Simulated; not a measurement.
**Two inputs for HgF2 with Ag replacing Hg**

This input was run with an electronic-structure code:

```yaml
crystal:
  lattice:
    - [0.0, 5.556361844, 5.556361844]
    - [5.556361844, 0.0, 5.556361844]
    - [5.556361844, 5.556361844, 0.0]
  atoms:
    - { symbol: Ag, position: [0.0, 0.0, 0.0] }
    - { symbol: Hg, position: [0.0, 0.0, 0.5] }
    - { symbol: Hg, position: [0.0, 0.5, 0.0] }
    - { symbol: Hg, position: [0.0, 0.5, 0.5] }
    - { symbol: Hg, position: [0.5, 0.0, 0.0] }
    - { symbol: Hg, position: [0.5, 0.0, 0.5] }
    - { symbol: Hg, position: [0.5, 0.5, 0.0] }
    - { symbol: Hg, position: [0.5, 0.5, 0.5] }
    - { symbol: F, position: [0.375, 0.375, 0.375] }
    - { symbol: F, position: [0.375, 0.375, 0.875] }
    - { symbol: F, position: [0.375, 0.875, 0.375] }
    - { symbol: F, position: [0.375, 0.875, 0.875] }
    - { symbol: F, position: [0.875, 0.375, 0.375] }
    - { symbol: F, position: [0.875, 0.375, 0.875] }
    - { symbol: F, position: [0.875, 0.875, 0.375] }
    - { symbol: F, position: [0.875, 0.875, 0.875] }
    - { symbol: F, position: [0.125, 0.125, 0.125] }
    - { symbol: F, position: [0.125, 0.125, 0.625] }
    - { symbol: F, position: [0.125, 0.625, 0.125] }
    - { symbol: F, position: [0.125, 0.625, 0.625] }
    - { symbol: F, position: [0.625, 0.125, 0.125] }
    - { symbol: F, position: [0.625, 0.125, 0.625] }
    - { symbol: F, position: [0.625, 0.625, 0.125] }
    - { symbol: F, position: [0.625, 0.625, 0.625] }
total_charge: -2
kpoints:
  mp_grid: { grid: [3, 3, 3] }
scf:
  occupations: { method: fermi_dirac, width: 0.01 }
hamiltonian:
  xc: pbe
  pseudopotentials: { kind: paw }
output:
  forces: true
  stress: true
  populations: true
  efg: { quadrupole_moments_barn: { Hg: 0.387 }, contact_densities: true }
  write_density: true
  write_potential: true
  elf: true
  volumetric_format: npy
```

It converged. Of its output the block on the nuclei alone is shown, without the SCF iterations, energies, forces and stress (one atom of each set):

```
--- PAW observables at the nuclei: V_zz in 10²¹ V/m², potentials from the cell's mean, atoms counted from 1 ---
  atom   1  Ag V_zz =    -0.000000   η = 0.0000   by run symmetry: forbidden
            electrostatic potential = -7478.449206 V   contact ρ = 948326.714499 e/Å³
  atom   2  Hg V_zz =    +1.752436   η = 0.3876   by run symmetry: allowed   C_q = +16.3986 MHz
            electrostatic potential = -16789.698982 V   contact ρ = 14128703.210005 e/Å³
  atom   8  Hg V_zz =    +0.000000   η = 0.0000   by run symmetry: forbidden   C_q = +0.0000 MHz
            electrostatic potential = -16789.536812 V   contact ρ = 14128722.436611 e/Å³
  atom   9  F  V_zz =    +0.247246   η = 0.0000   by run symmetry: allowed
            electrostatic potential = -741.136537 V   contact ρ = 3130.048438 e/Å³
  atom  12  F  V_zz =    -3.245017   η = 0.0000   by run symmetry: allowed
            electrostatic potential = -741.544539 V   contact ρ = 3129.821396 e/Å³
```

Question: Can these gradients be trusted, and how do they compare with a run on standard settings?

Answer: Only as results of these settings. Against the standard input the change is `total_charge`: -1 → -2. A site carries the number of its first atom; V_zz in 10²¹ V/m².

```
site  atom  V_zz standard  η standard  V_zz here  η here
  Ag     1           0.00           –       0.00       –
 Hg2     2           1.51        0.49       1.75    0.39
  F9     9           0.34        0.00       0.25    0.00
 F12    12          -2.99        0.00      -3.25    0.00
```

The largest change of V_zz is on F12, from -2.99 to -3.25. In per cent, |V_zz| changes by +9 on F (all sites that start above 2). Other sites without a gradient aren't listed. The changed cell holds a charge of -2 on a uniform background, so it isn't the same centre. It has an odd number of electrons and no spin polarisation, so the extra carrier is shared by both spins and spread out, where a real one carries spin and can localise. SCF iterations: 11 and 10.

On the reference run: The run isn't spin-polarised, and a state with spin may lie lower. The defect repeats with the cell of 24 atoms, so it feels its images: sites between two images don't show the values beside a lone defect, and zeros or small values of η there can come from the images' arrangement. A uniform background compensates the cell's charge. The defect cell has no gap above 0.1 eV on its mesh, so the values can hang on the smearing and the k-mesh. Spin–orbit coupling is left out, which by the program's warning shifts gradients at and beside heavy atoms such as Hg by some per cent, and by up to a factor of two. The cell keeps the host's lattice, where the PBE pressure is 5 GPa (in a charged cell this depends on the convention for the mean potential). The neighbours have not yet relaxed around the defect (largest force 0.47 eV/Å), so a real crystal will differ.

Time and hardware: of two timed runs behind this (inputs of 24 atoms), the shorter took 26 s of wall time and the longer 27 s, on one thread of Arm Neoverse V2. Launch command: `dft run input.yaml --threads 1 --pin off --max-ram 3072MiB --backend cpu --events-out ev --progress --plain --runs-dir out`. The machines were shared, so the times are rough. The program was a development build.
